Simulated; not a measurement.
## Relaxation of BeCo

Computed with DFT r2SCAN, scalar-relativistic, plane waves, PAW. Run with 500 eV cutoff, 20×20×20 k-mesh, Gaussian smearing of 0.10 eV, collinear spin.

What was changed: uniaxial strain along c, with a, b and atoms relaxed: -2.0 %.

With moments and this functional the run may sit in a state above the lowest one.

Command:

```bash
dft run input.yaml --threads 1 --pin off --max-ram 2560MiB --backend cpu --events-out ev --progress --plain --runs-dir out
```

Input:

```yaml
crystal:
  lattice:
    - [2.5857197711, 0.0, 0.0]
    - [0.0, 2.5857197711, 0.0]
    - [0.0, 0.0, 2.5213983838]
  atoms:
    - { symbol: Be, position: [0.0, 0.0, 0.0] }
    - { symbol: Co, position: [0.5, 0.5, 0.5], spin: 0.56 }
basis:
  ecutwfc: 500
kpoints:
  mp_grid: { grid: [20, 20, 20] }
hamiltonian:
  xc: r2scan
scf:
  occupations: { method: gaussian, width: 0.1 }
output:
  forces: true
  stress: true
  eigenvalues: true
  populations: true
magnetization:
  spin_polarized: true
relax:
  adjacent_minimum: "off"
  f_tol: 0.008
  max_steps: 40
  cell: { stress_tol: 0.015, fix: [c, angles] }
```

F is the free energy. Steps run on the plane waves of an earlier cell, but the last one, and at times one on the way, on a freshly chosen basis, so a repeated geometry can differ a little in energy. The held parts of the cell keep their stress, so P needn't end at zero.

Steps:

```json
{"step": "1", "F − F(1) (eV)": "0.0000", "largest force component (eV/Å)": "0.000", "V (Å³/atom)": "8.429", "P (GPa)": "2.38"}
{"step": "2", "F − F(1) (eV)": "-0.0001", "largest force component (eV/Å)": "0.000", "V (Å³/atom)": "8.444", "P (GPa)": "2.01"}
{"step": "3", "F − F(1) (eV)": "-0.0002", "largest force component (eV/Å)": "0.000", "V (Å³/atom)": "8.465", "P (GPa)": "1.50"}
{"step": "4", "F − F(1) (eV)": "-0.0002", "largest force component (eV/Å)": "0.000", "V (Å³/atom)": "8.465", "P (GPa)": "1.50"}
```

Relaxed structure:

```
CELL_PARAMETERS angstrom
2.59128 0.00000 0.00000
0.00000 2.59128 0.00000
0.00000 0.00000 2.52140
ATOMIC_POSITIONS crystal
Be 0.00000 0.00000 0.00000
Co 0.50000 0.50000 0.50000
```

It takes space group P4/mmm (No. 123, tetragonal). Conventional cell: a = 2.591 Å, b = 2.591 Å, c = 2.521 Å, α = 90.00°, β = 90.00°, γ = 90.00°. Be (site symmetry 4/mmm) has 8 Co at 2.22 Å and 6 Be at 2.52 to 2.59 Å as nearest neighbours. Co (site symmetry 4/mmm) has 8 Be at 2.22 Å and 6 Co at 2.52 to 2.59 Å as nearest neighbours.

The run converged. Time: 2.5 min on 1 thread of Intel(R) Xeon(R) 6975P-C (Granite Rapids), on a shared host, peak memory 0.76 GiB.